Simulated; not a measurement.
# NiO2 (P-3m1): reference runs, part 3 of 3

## (7) Single point, PBE, collinear spin, ferromagnetic start, 10.44 Å³/atom

The input, input.yaml:

```yaml
crystal:
  lattice:
    - [2.798781865, 0.0, 0.0]
    - [-1.3993909325, 2.4238161948, 0.0]
    - [0.0, 0.0, 4.618273]
  atoms:
    - { symbol: Ni, position: [0.0, 0.0, 0.5], spin: 1.0 }
    - { symbol: O, position: [0.3333333333, 0.6666666667, 0.293961] }
    - { symbol: O, position: [0.6666666667, 0.3333333333, 0.706039] }
hamiltonian:
  xc: pbe
  pseudopotentials: { kind: paw }
magnetization:
  spin_polarized: true
kpoints:
  mp_grid: { grid: [11, 11, 6] }
scf:
  occupations: { method: fermi_dirac, width: 0.05 }
output:
  forces: true
  stress: true
  eigenvalues: true
```

Potentials or basis: built-in PAW.

The run is started by

```sh
$ dft run input.yaml --threads 2 --pin off --max-ram 5120MiB --backend cpu --events-out ev --progress --plain --runs-dir out
```

The program printed:

```text
Warning: RAYON_NUM_THREADS=2 ignored (pool sized by the plan → 2); use --threads N
Engine: dft, aarch64-unknown-linux-gnu
Pseudopotentials: kind: paw
Pseudopotential: Ni, paw, valence charge 18, recommended cutoff 420 eV (normal), Ni.paw
Pseudopotential: O, paw, valence charge 6, recommended cutoff 420 eV (normal), O.paw
Functional definition: PBE
  parameter kappa = 0.804
  parameter beta = 0.06672455060314922
  exchange = pbe_x(kappa = kappa, mu = beta*pi^2/3)
  correlation = pbe_c(beta = beta)
Crystal: 3 atoms, lattice volume = 31.329 Å³
Basis set: ecut = 420 eV, 603 PW (Γ), exchange–correlation on 40×40×64 points (8 copies of the dense FFT grid, shifted against one another)
Bands: 20, of which v1, the nominal top of the filled ones, is band 15 counted from 1 (14 counted from 0)
Symmetry: 12 space group operations
Space group: P-3m1 (ITA 164), of the structure as read, at distance tolerance 3.2e-5 Å
Magnetic group: BNS 164.85 (UNI 1315), of the structure as read, at distance tolerance 3.2e-5 Å
k-points: 84 of 726
Non-local potential: Ni, projectors of the file, l = 0: 3, l = 1: 2, l = 2: 3, l = 3: 1
Non-local potential: O, projectors of the file, l = 0: 2, l = 1: 2, l = 2: 1
PAW form: soft (Blöchl's): semilocal exchange-correlation on the pseudo side does not see the compensation charge
PAW one-centre angular grid: Ni, 590 points (default); XC on 64 Gauss nodes
PAW one-centre angular grid: O, 110 points (default); XC on 64 Gauss nodes
Initial density: superposition of atomic densities (chi_scale 0.1, normalization cell, long waves kept (reshape's long-wave potential 0.19 eV rms))
Starting moments: Σ|m| = 1 μB on 1 of 3 sites
Initial wavefunctions: pseudopotential atomic-orbital guess
Functional: x = pbe(κ = 0.804, μ = 0.2195149727645171), c = pbe(β = 0.06672455060314922)
SCF iter   1: F=—  HF=-6970.939567 eV  |F-HF|=—  |Δ(HF+E_count)|=         —  Δρ=1.64e-1 (↑5.03e-2 ↓1.64e-1)  dr2=8.53e0  dr2_m=1.80e0  M=0.000 μB ∫|m|=0.114 μB  β_m=0.30  ethr=3.10e-3  ⟨swp⟩=5.7  Hψ=14498  notcnv=0
Mixer restart at iter 1: flushing history
preconditioner: auto → none  [insulator: Δε(μ)=0.804 eV  Ē_g=14.261 eV  σ=0.050 eV  W_gap=1.00  n_scr=8 (ndim 8)  ℏωp=31.1 eV  f_vac=0.147  D(μ)=0.00/eV (n_scr^D=0)  ε∞_Penn≈5.8]
SCF iter   2: F=—  HF=-6972.770017 eV  |F-HF|=—  |Δ(HF+E_count)|=    1.83e0  Δρ=1.27e-1 (↑1.27e-1 ↓5.20e-2)  dr2=3.84e0  dr2_m=9.43e-1  M=0.000 μB ∫|m|=0.080 μB  β_m=0.27  ethr=3.10e-3  ⟨swp⟩=3.9  Hψ=9176  notcnv=0  defer=20
SCF iter   3: F=—  HF=-6971.422755 eV  |F-HF|=—  |Δ(HF+E_count)|=    1.35e0  Δρ=6.40e-2 (↑4.51e-2 ↓6.40e-2)  dr2=4.04e-1  dr2_m=6.40e-1  M=0.000 μB ∫|m|=0.081 μB  β_m=0.36  ethr=3.10e-3  ⟨swp⟩=3.1  Hψ=7389  notcnv=0  defer=11
SCF iter   4: F=—  HF=-6971.676414 eV  |F-HF|=—  |Δ(HF+E_count)|=   2.54e-1  Δρ=2.29e-2 (↑1.41e-2 ↓2.29e-2)  dr2=5.34e-2  dr2_m=8.15e-2  M=0.000 μB ∫|m|=0.042 μB  β_m=0.43  ethr=1.35e-3  ⟨swp⟩=2.1  Hψ=5354  notcnv=0  defer=20
SCF iter   5: F=—  HF=-6971.738414 eV  |F-HF|=—  |Δ(HF+E_count)|=   6.20e-2  Δρ=2.91e-3 (↑2.80e-3 ↓2.91e-3)  dr2=3.01e-4  dr2_m=2.16e-3  M=0.000 μB ∫|m|=0.017 μB  β_m=0.70  ethr=1.78e-4  ⟨swp⟩=2.5  Hψ=5925  notcnv=0  defer=20
SCF iter   6: F=—  HF=-6971.741999 eV  |F-HF|=—  |Δ(HF+E_count)|=   3.58e-3  Δρ=1.63e-3 (↑1.05e-3 ↓1.63e-3)  dr2=1.36e-3  dr2_m=3.58e-5  M=-0.000 μB ∫|m|=0.005 μB  β_m=0.65  ethr=1.00e-6  ⟨swp⟩=2.0  Hψ=6270  notcnv=0  defer=20
SCF iter   7: F=—  HF=-6971.741816 eV  |F-HF|=—  |Δ(HF+E_count)|=   1.83e-4  Δρ=5.12e-4 (↑2.70e-4 ↓5.12e-4)  dr2=1.34e-4  dr2_m=6.27e-6  M=-0.000 μB ∫|m|=0.002 μB  β_m=0.82  ethr=1.00e-6  ⟨swp⟩=2.0  Hψ=5666  notcnv=0  defer=20
SCF iter   8: F=—  HF=-6971.741804 eV  |F-HF|=—  |Δ(HF+E_count)|=   1.20e-5  Δρ=1.61e-4 (↑1.08e-4 ↓1.61e-4)  dr2=8.98e-6  dr2_m=1.07e-6  M=-0.000 μB ∫|m|=0.001 μB  β_m=0.77  ethr=4.46e-7  ⟨swp⟩=1.5  Hψ=4038  notcnv=0  defer=20
SCF iter   9: F=—  HF=-6971.741823 eV  |F-HF|=—  |Δ(HF+E_count)|=   1.90e-5  Δρ=6.65e-5 (↑6.65e-5 ↓3.50e-5)  dr2=2.52e-6  dr2_m=1.19e-7  M=-0.000 μB ∫|m|=0.000 μB  β_m=0.88  ethr=2.99e-8  ⟨swp⟩=2.3  Hψ=5517  notcnv=0  defer=20
SCF iter  10: F=—  HF=-6971.741824 eV  |F-HF|=—  |Δ(HF+E_count)|=   5.69e-7  Δρ=3.56e-5 (↑3.56e-5 ↓1.95e-5)  dr2=6.87e-7  dr2_m=2.07e-8  M=-0.000 μB ∫|m|=0.000 μB  β_m=0.81  ethr=8.40e-9  ⟨swp⟩=1.9  Hψ=3813  notcnv=0  defer=20
SCF iter  11: F=—  HF=-6971.741824 eV  |F-HF|=—  |Δ(HF+E_count)|=   4.09e-8  Δρ=2.59e-5 (↑2.16e-5 ↓2.59e-5)  dr2=5.25e-7  dr2_m=1.40e-9  M=-0.000 μB ∫|m|=0.000 μB  β_m=0.59  ethr=2.29e-9  ⟨swp⟩=2.0  Hψ=4902  notcnv=0  defer=20
SCF iter  12: F=—  HF=-6971.741824 eV  |F-HF|=—  |Δ(HF+E_count)|=   5.20e-8  Δρ=1.24e-5 (↑1.03e-5 ↓1.24e-5)  dr2=1.18e-7  dr2_m=3.58e-10  M=-0.000 μB ∫|m|=0.000 μB  β_m=0.80  ethr=1.75e-9  ⟨swp⟩=1.0  Hψ=3360  notcnv=0  defer=20
SCF iter  13: F=—  HF=-6971.741824 eV  |F-HF|=—  |Δ(HF+E_count)|=   1.36e-8  Δρ=3.14e-6 (↑2.56e-6 ↓3.14e-6)  dr2=7.68e-9  dr2_m=2.60e-11  M=-0.000 μB ∫|m|=0.000 μB  β_m=0.73  ethr=3.94e-10  ⟨swp⟩=1.2  Hψ=3400  notcnv=0  defer=20
SCF iter  14: F=-6971.741824 eV  HF=-6971.741824 eV  |F-HF|=6.73e-11  |Δ(HF+E_count)|=  5.25e-10  Δρ=3.23e-7 (↑2.77e-7 ↓3.23e-7)  dr2=7.99e-11  dr2_m=5.68e-13  M=-0.000 μB ∫|m|=0.000 μB  ethr=2.56e-11  ⟨swp⟩=2.7  Hψ=9773  notcnv=0
SCF 1 converged in 14 iterations: F = -6971.741824 eV  dr2 = 7.99e-11
WARN: the starting moments were not kept: the SCF closed with an absolute magnetisation of 8.4e-7 μB, where they sum to 1 μB in size (1 site). That is at most 0.1 of that sum. Measured as dr2_m measures the in/out step, that magnetisation stands 4.6e-13 eV from none, at or under the dr2_threshold of 1.0e-7 eV: it is no larger than a step whose dr2_m would equal this threshold. The system may hold no moment; this SCF shows only that its start led to no more than that. To try another start: raise the starting moments (crystal.atoms[].spin, magnetization.per_species, magnetization.initial_magnetization, or on a non-collinear deck that types none of these the spinor_matrix: blocks that start its atoms; where the total moment is fixed, keep their sum and leave initial_magnetization as it is; typed ones take the place of any that the run laid by itself, positive ones on a crystal's lanthanoids without a Hubbard term where scf.initial_density.shell_occupations: [] is typed) or, if the notice of its spin-set hold's release reads "site moments contracting" or "site moments show no strong build", lengthen the hold (scf.mixing.spin_hold: { on: { confirm: 4 } }). Each may lead to a state that holds a moment. A second SCF, from the converged charge density, with the starting moments and any scf.initial_density.shell_occupations laid on it anew, would have followed, and was not run: the deck does not ask for one (magnetization.retry_lost_moments is false, the default). To let it run, set magnetization.retry_lost_moments: true and run the deck again, where that key's refused combinations let it; where memory then withholds it, that run's warning says so.
SCF converged after 14 iterations
Magnetization: -0.0000 μB (15.0000 up, 15.0000 down)
Absolute magnetization: 0.0000 μB (∫|ρ↑−ρ↓|, with the PAW one-centre terms)
Spin contamination: 0.0000 ħ² per cell (⟨S²⟩ above its minimum at these occupations)
Per-site moments (μB) at R_I (Å): [(3.0050627412651244e-7, 0.7735333730568066), (-1.9804810601973946e-7, 0.7735333730568067), (-1.9804810601644778e-7, 0.7735333730568066)]
Free energy (F): -6971.741824 eV
Harris-Foulkes:  -6971.741824 eV  (|F-HF|=6.73e-11)
Internal energy: -6971.741820 eV  (E = F + TS)
E sigma→0 (E₀):  -6971.741822 eV
Entropy (-TS):   -0.000003 eV (-0.001 meV/atom)
Fermi energy:    7.790682 eV
--- Per-component energies (eV) ---
  E_band       = -503.212769
  E_kinetic    = 623.677391
  E_local      = -6058.336877  (includes V_loc(G=0)·N_el)
  E_nonlocal   = 722.068361
  E_hartree    = 2540.386225
  E_xc         = -231.082815
  E_vxc        = -295.957905  (∫ρ·V_xc dr)
  E_paw        = -1934.124278  (= ΣΔE_a)
  E_vpaw       = -575.440348  (= ΣTr[D̂ρ^β])
  E_aug_tail   = 0.004746  (compensation charges beyond the density's cutoff)
  E_ewald      = -2634.334574
  E_smearing   = -0.000003  (= −TS)
  E_closure    = 0.000000  (closes the sum)
  Σ components = -6971.741824   (vs F -6971.741824, Δ=0.00e0)
--- Forces (eV/Å), atoms counted from 1 ---
  atom   1  Ni     0.00000000     0.00000000     0.00000000
  atom   2  O      0.00000000    -0.00000000     0.04171133
  atom   3  O     -0.00000000     0.00000000    -0.04171133
  max |Σ_I F_I| component: 9.25e-18 eV/Å
--- Stress (GPa, compression-positive) ---
        3.614572       0.000000       0.000000
       -0.000000       3.614572       0.000000
        0.000000       0.000000       1.337271
  P = ⅓ Tr σ = 2.8555 GPa (28.555 kbar)
--- Band table (eV; the first three rows and the last of 168) ---
  k-point 0 ↑: bands = ["-96.9175", "-57.3437", "-57.3437", "-57.0853", "-12.3007", "-9.8834", "1.5015", "1.8560", "1.8560", "5.1721", "5.1721", "6.2394", "6.2394", "6.5677", "6.8626", "9.5142", "9.5142", "14.9936", "18.4347", "22.2302"]
  k-point 1 ↑: bands = ["-96.9175", "-57.3437", "-57.3437", "-57.0853", "-12.2743", "-9.9305", "1.6503", "1.8580", "1.8580", "5.1714", "5.1714", "6.1732", "6.2295", "6.2295", "7.0292", "9.5240", "9.5240", "15.3255", "18.3457", "22.0382"]
  k-point 2 ↑: bands = ["-96.9175", "-57.3437", "-57.3437", "-57.0854", "-12.2187", "-10.0270", "1.8627", "1.8627", "1.9922", "5.1700", "5.1700", "5.5798", "6.2113", "6.2113", "7.1393", "9.5445", "9.5445", "16.1636", "17.9677", "21.6859"]
  k-point 83 ↓: bands = ["-96.9124", "-57.3834", "-57.3736", "-57.0772", "-10.2804", "-10.2282", "1.4940", "1.7101", "2.5684", "3.7642", "3.8952", "4.5279", "5.5205", "6.3409", "6.5228", "8.9346", "8.9469", "20.8111", "21.8469", "22.7694"]
```

Run time: 3.7 s. Hardware: 2 threads of Arm Neoverse V2, shared host; peak memory 0.37 GiB.

Results:

```
Free energy            : -6971.7418 eV
Pressure               : 2.9 GPa
Largest force          : 0.042 eV/Å
Band gap on the k mesh : 0.96 eV, indirect (least direct gap 1.22 eV)
Net moment             : 0.00 μB per cell
Absolute moment        : 0.00 μB per cell
```

Caveat: odd divisions of the mesh miss points on the zone boundary, where band edges often lie, so the gap on the mesh can be too wide; the pressure holds a Pulay correction of +0.9 GPa for the finite cutoff; the starting moments weren't kept.

## (8) Single point, PBE, collinear spin, ferromagnetic start, 10.65 Å³/atom (volume scaled by 1.02)

Edit input.yaml of step 7 so:

```diff
@@ -2,5 +2,5 @@
   lattice:
-    - [2.798781865, 0.0, 0.0]
-    - [-1.3993909325, 2.4238161948, 0.0]
-    - [0.0, 0.0, 4.618273]
+    - [2.8173173844, 0.0, 0.0]
+    - [-1.4086586922, 2.4398684255, 0.0]
+    - [0.0, 0.0, 4.6488584807]
   atoms:
```

The run is started by

```sh
$ dft run input.yaml --threads 2 --pin off --max-ram 5120MiB --backend cpu --events-out ev --progress --plain --runs-dir out
```

It took 3.6 s on 2 threads of Arm Neoverse V2, shared host; peak memory 0.37 GiB.

It converged, with:

```yaml
Free_energy: -6971.7457 eV
Pressure: -0.9 GPa
Largest_force: 0.294 eV/Å
Band_gap_on_the_k_mesh: 0.94 eV, indirect (least direct gap 1.18 eV)
Net_moment: 0.00 μB per cell
Absolute_moment: 0.00 μB per cell
```

Caveat: odd divisions of the mesh miss points on the zone boundary, where band edges often lie, so the gap on the mesh can be too wide; the pressure holds a Pulay correction of +0.9 GPa for the finite cutoff; the starting moments weren't kept.

## (9) Single point, PBE, collinear spin, ferromagnetic start, 10.86 Å³/atom (volume scaled by 1.04)

Edit input.yaml of step 8 so:

```diff
@@ -2,5 +2,5 @@
   lattice:
-    - [2.8173173844, 0.0, 0.0]
-    - [-1.4086586922, 2.4398684255, 0.0]
-    - [0.0, 0.0, 4.6488584807]
+    - [2.8356121658, 0.0, 0.0]
+    - [-1.4178060829, 2.4557121709, 0.0]
+    - [0.0, 0.0, 4.6790467194]
   atoms:
@@ -22 +22,5 @@
   eigenvalues: true
+  write_density: true
+  write_potential: true
+  elf: true
+  volumetric_format: npy
```

Potentials or basis: built-in PAW.

The run is started by

```sh
$ dft run input.yaml --threads 2 --pin off --max-ram 5120MiB --backend cpu --events-out ev --progress --plain --runs-dir out
```

It took 4.5 s on 2 threads of Arm Neoverse V2, shared host; peak memory 0.38 GiB.

It converged, with:

```
Free energy            : -6971.7356 eV
Pressure               : -4.2 GPa
Largest force          : 0.528 eV/Å
Band gap on the k mesh : 0.92 eV, indirect (least direct gap 1.15 eV)
Net moment             : 0.00 μB per cell
Absolute moment        : 0.00 μB per cell
```

Caveat: odd divisions of the mesh miss points on the zone boundary, where band edges often lie, so the gap on the mesh can be too wide; the pressure holds a Pulay correction of +0.8 GPa for the finite cutoff; the starting moments weren't kept.

## (10) Single point, PBE, collinear spin, ferromagnetic start, 11.07 Å³/atom (volume scaled by 1.06)

Edit input.yaml of step 9 so:

```diff
@@ -2,5 +2,5 @@
   lattice:
-    - [2.8356121658, 0.0, 0.0]
-    - [-1.4178060829, 2.4557121709, 0.0]
-    - [0.0, 0.0, 4.6790467194]
+    - [2.8536738767, 0.0, 0.0]
+    - [-1.4268369384, 2.4713540714, 0.0]
+    - [0.0, 0.0, 4.7088503682]
   atoms:
```

The run is started by

```sh
$ dft run input.yaml --threads 2 --pin off --max-ram 5120MiB --backend cpu --events-out ev --progress --plain --runs-dir out
```

Run time: 4.5 s. Hardware: 2 threads of Arm Neoverse V2, shared host; peak memory 0.38 GiB.

The run converged. Its results:

```yaml
Free_energy: -6971.7133 eV
Pressure: -7.2 GPa
Largest_force: 0.742 eV/Å
Band_gap_on_the_k_mesh: 0.90 eV, indirect (least direct gap 1.12 eV)
Net_moment: 0.00 μB per cell
Absolute_moment: 0.00 μB per cell
```

Caveat: odd divisions of the mesh miss points on the zone boundary, where band edges often lie, so the gap on the mesh can be too wide; the pressure holds a Pulay correction of +0.8 GPa for the finite cutoff; the starting moments weren't kept.

## (11) Equation of state, PBE, collinear spin, ferromagnetic start

Potentials or basis: built-in PAW.

No new run: the results of the series are fitted here.

Results:

* Equilibrium volume: 10.60 Å³/atom
* Bulk modulus at fixed shape and positions: 184 GPa
* Pressure derivative of the bulk modulus: 4.5

Energy against volume, from the lowest point:
```
volume (Å³/atom)  energy (meV/atom)
           9.816              38.23
          10.025              19.76
          10.234               7.68
          10.443               1.29
          10.652               0.00
          10.861               3.37
          11.070              10.80
```

Caveat: the cell was scaled at fixed shape and fractional positions, which overstates the stiffness of a crystal with free parameters, most of all of layers and chains.

## (12) Overview

| task | cell | gap on the mesh (eV) | pressure (GPa) | moment (μB) | largest force (eV/Å) |
| --- | --- | --- | --- | --- | --- |
| single point | as given | 0.96 | 2.9 | 0.00 | 0.04 |
| single point | atoms moved at random, drawn with an rms of 0.05 Å | 0.86 | 1.4 | 0.00 | 1.69 |
| equation of state | as given | - | - | - | - |

Alike in all rows: level PBE; potentials or basis built-in PAW; spin collinear, ferromagnetic start; k mesh 11 × 11 × 6; cutoff (eV) 420; smearing fermi-dirac 0.05 eV.

Caveats: odd divisions of the mesh miss points on the zone boundary, where band edges often lie, so the gap on the mesh can be too wide (some runs); the starting moments weren't kept (some runs); the cell was scaled at fixed shape and fractional positions, which overstates the stiffness of a crystal with free parameters, most of all of layers and chains (some runs).

Total energies depend on the potentials used, so only differences within one code and one set of settings carry meaning.
